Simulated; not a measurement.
Starting structure, 1 Si2H6 a cell, tilted, over a top Ge site (Ge, Fd-3m (No. 227), (1 1 1) face):

```yaml
crystal:
  lattice:
    - [8.06015, 0.00000, 0.00000]
    - [-4.03007, 6.98029, 0.00000]
    - [0.00000, 0.00000, 25.75658]
  atoms:
    - { symbol: Ge, position: [0.66667, 0.33333, 0.31060] }
    - { symbol: Ge, position: [0.66667, 0.83333, 0.31060] }
    - { symbol: Ge, position: [0.16667, 0.33333, 0.31060] }
    - { symbol: Ge, position: [0.16667, 0.83333, 0.31060] }
    - { symbol: Ge, position: [0.50000, 0.50000, 0.34254] }
    - { symbol: Ge, position: [0.50000, 0.00000, 0.34254] }
    - { symbol: Ge, position: [0.00000, 0.50000, 0.34254] }
    - { symbol: Ge, position: [0.00000, 0.00000, 0.34254] }
    - { symbol: Ge, position: [0.00000, 0.50000, 0.44318] }
    - { symbol: Ge, position: [0.00000, 0.00000, 0.44318] }
    - { symbol: Ge, position: [0.50000, 0.50000, 0.44318] }
    - { symbol: Ge, position: [0.50000, 0.00000, 0.44318] }
    - { symbol: Ge, position: [0.83333, 0.66667, 0.47342] }
    - { symbol: Ge, position: [0.83333, 0.16667, 0.47342] }
    - { symbol: Ge, position: [0.33333, 0.66667, 0.47342] }
    - { symbol: Ge, position: [0.33333, 0.16667, 0.47342] }
    - { symbol: Si, position: [0.67621, 0.64108, 0.60160] }
    - { symbol: Si, position: [0.79781, 0.80791, 0.67461] }
    - { symbol: H, position: [0.83333, 0.66667, 0.56737] }
    - { symbol: H, position: [0.56049, 0.71013, 0.57517] }
    - { symbol: H, position: [0.55496, 0.43690, 0.61431] }
    - { symbol: H, position: [0.91352, 0.73884, 0.70104] }
    - { symbol: H, position: [0.64068, 0.78231, 0.70883] }
    - { symbol: H, position: [0.91906, 0.01208, 0.66190] }
```

Computed with DFT PBE+D3(BJ), scalar-relativistic, plane waves, PAW. Settings: cutoff 420 eV, Γ-centred mesh 3×3×1 on the computed 24-atom cell, Gaussian smearing of 0.10 eV; no spin polarisation. A dipole correction removes the field between periodic images along c.

Atoms 1, 2, 3, 4, 5, 6, 7, 8 (counted from 1) are held. The cell is fixed. Force threshold 0.04 eV/Å.

```tsv
step	E − E_final (eV)	largest force (eV/Å)
1	0.215	0.623
2	0.069	0.217
3	0.055	0.042
4	0.051	0.016
5	0.048	0.065
6	0.046	0.102
7	0.043	0.148
8	0.041	0.159
9	0.037	0.121
10	0.033	0.052
11	0.030	0.155
12	0.027	0.139
13	0.025	0.119
14	0.022	0.088
15	0.019	0.068
16	0.017	0.130
17	0.017	0.149
18	0.014	0.047
19	0.011	0.006
20	0.008	0.074
21	0.007	0.170
22	0.006	0.108
23	0.004	0.006
24	0.004	0.006
25	0.002	0.061
26	0.004	0.133
27	0.000	0.029
```

(1) What is the final structure?

The end is the local minimum or symmetric point that this start leads to. The slab is only 4.1 Å thick, so the energy isn't converged with thickness.

Results:

(1)
```
Ge Si H
1.0
     8.06015    0.00000    0.00000
    -4.03007    6.98029    0.00000
     0.00000    0.00000   25.75658
Ge Si H
16 2 6
Direct
  0.66667 0.33333 0.31060
  0.66667 0.83333 0.31060
  0.16667 0.33333 0.31060
  0.16667 0.83333 0.31060
  0.50000 0.50000 0.34254
  0.50000 0.00000 0.34254
  0.00000 0.50000 0.34254
  0.00000 0.00000 0.34254
  0.00586 0.49579 0.44350
  0.00627 0.99894 0.44304
  0.50170 0.49513 0.44323
  0.50394 0.99697 0.44334
  0.83748 0.66334 0.47109
  0.83714 0.16269 0.47402
  0.33849 0.66446 0.47454
  0.33781 0.16325 0.47496
  0.74875 0.76122 0.59621
  0.71727 0.87520 0.67751
  0.95213 0.80949 0.58862
  0.69550 0.85563 0.55441
  0.62070 0.54892 0.59267
  0.76084 0.77808 0.72052
  0.51843 0.84096 0.68496
  0.85461 0.08604 0.68097
```

Cost: 1 run of about 67 core-minutes, on Arm Neoverse V2 (shared hosts).